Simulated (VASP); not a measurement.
VASP 6.6.1, PBE single-point calculation, CsI (strained measured structure)

INCAR

```
GGA = PE
ISMEAR = -1
LREAL = .FALSE.
LCHARG = .FALSE.
PREC = Accurate
EDIFF = 1E-7
NBANDS = 15
LASPH = .TRUE.
IBRION = -1
LWAVE = .FALSE.
NSW = 0
ENCUT = 520
NELM = 120
ISIF = 2
SIGMA = 0.02
```

KPOINTS

```
KPOINTS created by Atomic Simulation Environment
0
Gamma
6 6 6
0 0 0
```

KPOINTS_OPT

```
special points
5
Reciprocal
0.0000000000 0.0000000000 0.0000000000 1
0.0000000000 0.5000000000 0.0000000000 1
0.5000000000 0.5000000000 0.0000000000 1
0.5000000000 0.5000000000 0.5000000000 1
0.0000000000 0.5000000000 0.5000000000 1
```

POSCAR

```
Cs I
 1.0000000000000000
     4.6080831759000001    0.0000000000000000    0.0000000000000000
     0.0000000000000000    4.6080831759000001    0.0000000000000000
     0.0000000000000000    0.0000000000000000    4.8730479584999999
 Cs  I
   1   1
Cartesian
  0.0000000000000000  0.0000000000000000  0.0000000000000000
  2.3040415879500000  2.3040415879500000  2.4365239792499995
```

VASP ran with the recommended PBE PAW datasets (16 valence electrons in the cell).

Command

```
mpirun -np 1 vasp_std
```

From OUTCAR

```
k-points           NKPTS =     40   k-points in BZ     NKDIM =     40   number of bands    NBANDS=     15

   NELECT =      16.0000    total number of electrons

   dimension x,y,z NGX =    36 NGY =   36 NGZ =   36
   dimension x,y,z NGXF=    72 NGYF=   72 NGZF=   72

  energy-cutoff  :      520.00
  volume of cell :      103.48
      direct lattice vectors                 reciprocal lattice vectors
     4.608083176  0.000000000  0.000000000     0.217009972  0.000000000  0.000000000
     0.000000000  4.608083176  0.000000000     0.000000000  0.217009972  0.000000000
     0.000000000  0.000000000  4.873047958     0.000000000  0.000000000  0.205210375

 k-points in reciprocal lattice and weights: KPOINTS created by Atomic Simulation Env
   0.00000000  0.00000000  0.00000000       0.005
   0.16666667  0.00000000  0.00000000       0.019
   0.33333333  0.00000000  0.00000000       0.019
   0.50000000  0.00000000  0.00000000       0.009
   0.16666667  0.16666667  0.00000000       0.019
   0.33333333  0.16666667  0.00000000       0.037
   0.50000000  0.16666667  0.00000000       0.019
   0.33333333  0.33333333  0.00000000       0.019
   ...

 E-fermi :   0.8403

 k-point     1 :       0.0000    0.0000    0.0000
  band No.  band energies     occupation
      1     -20.1735      2.00000
      2     -10.1847      2.00000
      3      -6.9056      2.00000
      4      -6.8669      2.00000
      5      -6.8669      2.00000
      6       0.1121      2.00000
      7       0.3350      2.00000
      8       0.3350      2.00000
      9       3.9297      0.00000
     10       4.6189      0.00000
     11       4.6901      0.00000
     12       7.8136      0.00000
     13       7.8136      0.00000
     14       8.1676      0.00000
     15       9.9967      0.00000

 k-point     2 :       0.1667    0.0000    0.0000
  band No.  band energies     occupation
      1     -20.1683      2.00000
      2     -10.1798      2.00000
      3      -6.9172      2.00000
      4      -6.8917      2.00000
      5      -6.8551      2.00000
      6      -0.0998      2.00000
      7       0.0828      2.00000
      8       0.3197      2.00000
      9       4.4316      0.00000
     10       4.8361      0.00000
     11       5.2393      0.00000
     12       7.7094      0.00000
     13       7.9361      0.00000
     14       8.0031      0.00000
     15       9.2935      0.00000

 k-point     3 :       0.3333    0.0000    0.0000
  band No.  band energies     occupation
      1     -20.1580      2.00000
      2     -10.1719      2.00000
      3      -7.0078      2.00000
      4      -6.8634      2.00000
      5      -6.8312      2.00000
      6      -0.7567      2.00000
      7       0.0216      2.00000
      8       0.2869      2.00000
      9       5.1682      0.00000
     10       5.6726      0.00000
     11       6.3835      0.00000
     12       7.6958      0.00000
     13       7.8537      0.00000
     14       7.9241      0.00000
     15       8.2403      0.00000

 k-point     4 :       0.5000    0.0000    0.0000
  band No.  band energies     occupation
      1     -20.1528      2.00000
      2     -10.1688      2.00000
      3      -7.0484      2.00000
      4      -6.8491      2.00000
      5      -6.8191      2.00000
      6      -1.0277      2.00000
      7      -0.0102      2.00000
      8       0.2692      2.00000
      9       5.5721      0.00000
     10       6.4888      0.00000
     11       6.8296      0.00000
     12       7.2217      0.00000
     13       7.8524      0.00000
     14       7.8771      0.00000
     15       8.4443      0.00000

 k-point     5 :       0.1667    0.1667    0.0000
  band No.  band energies     occupation
      1     -20.1633      2.00000
      2     -10.1676      2.00000
      3      -6.9485      2.00000
      4      -6.8833      2.00000
      5      -6.8789      2.00000
      6      -0.1819      2.00000
      7       0.0749      2.00000
      8       0.0769      2.00000
      9       4.7675      0.00000
     10       5.2328      0.00000
     11       5.5219      0.00000
     12       7.2270      0.00000
     13       7.7380      0.00000
     14       8.3301      0.00000
     15       9.6465      0.00000

 k-point     6 :       0.3333    0.1667    0.0000
  band No.  band energies     occupation
      1     -20.1531      2.00000
      2     -10.1444      2.00000
      3      -7.0370      2.00000
      4      -6.9058      2.00000
      5      -6.8530      2.00000
      6      -0.6609      2.00000
      7       0.0429      2.00000
      8       0.0562      2.00000
      9       5.4239      0.00000
     10       5.5871      0.00000
     11       6.4911      0.00000
     12       7.0037      0.00000
     13       7.6000      0.00000
     14       7.9649      0.00000
     15       8.6753      0.00000

 k-point     7 :       0.5000    0.1667    0.0000
  band No.  band energies     occupation
      1     -20.1480      2.00000
      2     -10.1335      2.00000
      3      -7.0792      2.00000
      4      -6.9152      2.00000
      5      -6.8399      2.00000
      6      -0.8894      2.00000
      7       0.0453      2.00000
      8       0.0551      2.00000
      9       5.6745      0.00000
     10       5.9511      0.00000
     11       6.6029      0.00000
     12       7.2799      0.00000
     13       7.2926      0.00000
     14       7.8064      0.00000
     15       8.5931      0.00000

 k-point     8 :       0.3333    0.3333    0.0000
  band No.  band energies     occupation
      1     -20.1434      2.00000
      2     -10.0881      2.00000
      3      -7.1059      2.00000
      4      -7.0381      2.00000
      5      -6.8321      2.00000
      6      -0.5269      2.00000
      7      -0.3057      2.00000
      8       0.1273      2.00000
      9       5.1842      0.00000
     10       5.4555      0.00000
     11       6.4442      0.00000
     12       7.0416      0.00000
     13       7.4440      0.00000
     14       7.8130      0.00000
     15       9.4078      0.00000

 k-point     9 :       0.5000    0.3333    0.0000
  band No.  band energies     occupation
      1     -20.1385      2.00000
      2     -10.0593      2.00000
      3      -7.1459      2.00000
      4      -7.0963      2.00000
      5      -6.8215      2.00000
      6      -0.6065      2.00000
      7      -0.3042      2.00000
      8       0.1638      2.00000
      9       5.0372      0.00000
     10       5.2622      0.00000
     11       6.4395      0.00000
     12       6.4730      0.00000
     13       7.7348      0.00000
     14       9.1196      0.00000
     15       9.6741      0.00000

 k-point    10 :       0.5000    0.5000    0.0000
  band No.  band energies     occupation
      1     -20.1337      2.00000
      2     -10.0203      2.00000
      3      -7.1820      2.00000
      4      -7.1820      2.00000
      5      -6.8123      2.00000
      6      -0.4585      2.00000
      7      -0.4585      2.00000
      8       0.2275      2.00000
      9       4.6832      0.00000
     10       5.0002      0.00000
     11       6.1452      0.00000
     12       6.1452      0.00000
     13       9.6135      0.00000
     14       9.6135      0.00000
     15       9.7779      0.00000

 k-point    11 :       0.0000    0.0000    0.1667
  band No.  band energies     occupation
      1     -20.1707      2.00000
      2     -10.1901      2.00000
      3      -6.9162      2.00000
      4      -6.8587      2.00000
      5      -6.8587      2.00000
      6      -0.2372      2.00000
      7       0.3061      2.00000
      8       0.3061      2.00000
      9       4.4939      0.00000
     10       4.8257      0.00000
     11       5.0211      0.00000
     12       7.8302      0.00000
     13       7.8302      0.00000
     14       8.2606      0.00000
     15       9.0436      0.00000

 k-point    12 :       0.1667    0.0000    0.1667
  band No.  band energies     occupation
      1     -20.1657      2.00000
      2     -10.1774      2.00000
      3      -6.9542      2.00000
      4      -6.8808      2.00000
      5      -6.8477      2.00000
      6      -0.2821      2.00000
      7       0.0193      2.00000
      8       0.3076      2.00000
      9       4.8323      0.00000
     10       5.0755      0.00000
     11       5.4524      0.00000
     12       7.4982      0.00000
     13       7.6629      0.00000
     14       8.4284      0.00000
     15       9.3774      0.00000

 k-point    13 :       0.3333    0.0000    0.1667
  band No.  band energies     occupation
      1     -20.1555      2.00000
      2     -10.1532      2.00000
      3      -7.0448      2.00000
      4      -6.9023      2.00000
      5      -6.8254      2.00000
      6      -0.6789      2.00000
      7      -0.1131      2.00000
      8       0.3084      2.00000
      9       5.2489      0.00000
     10       5.6814      0.00000
     11       6.4882      0.00000
     12       7.2736      0.00000
     13       7.6182      0.00000
     14       8.1050      0.00000
     15       8.5529      0.00000

 ...

  Total        0.1034555      0.1034555     -0.4991182      0.0000000      0.0000000      0.0000000
  in kB        1.6018537      1.6018537     -7.7280997      0.0000000      0.0000000      0.0000000
  external PRESSURE =      -1.5081308 kB  Pullay stress =       0.0000000 kB

 POSITION                                       TOTAL-FORCE (eV/Angst)
 -----------------------------------------------------------------------------------
      0.00000      0.00000      0.00000         0.000000      0.000000      0.000000
      2.30404      2.30404      2.43652         0.000000      0.000000      0.000000
 -----------------------------------------------------------------------------------
    total drift:                                0.000000      0.000000      0.000000

  FREE ENERGIE OF THE ION-ELECTRON SYSTEM (eV)
  ---------------------------------------------------
  free  energy   TOTEN  =        -5.4309992634 eV

  energy  without entropy=       -5.4309992634  energy(sigma->0) =       -5.43099926
```

| Item | Value |
| --- | --- |
| gap between bands v and c | 3.50 eV |
| least direct gap | 3.59 eV |
| pressure | -0.2 GPa |

Band v is the last that the valence electrons fill when counted band by band, and c is the next.

The run took about 53 s on one core of a shared host (Intel Xeon Platinum 8488C) and held 0.26 GiB at most.
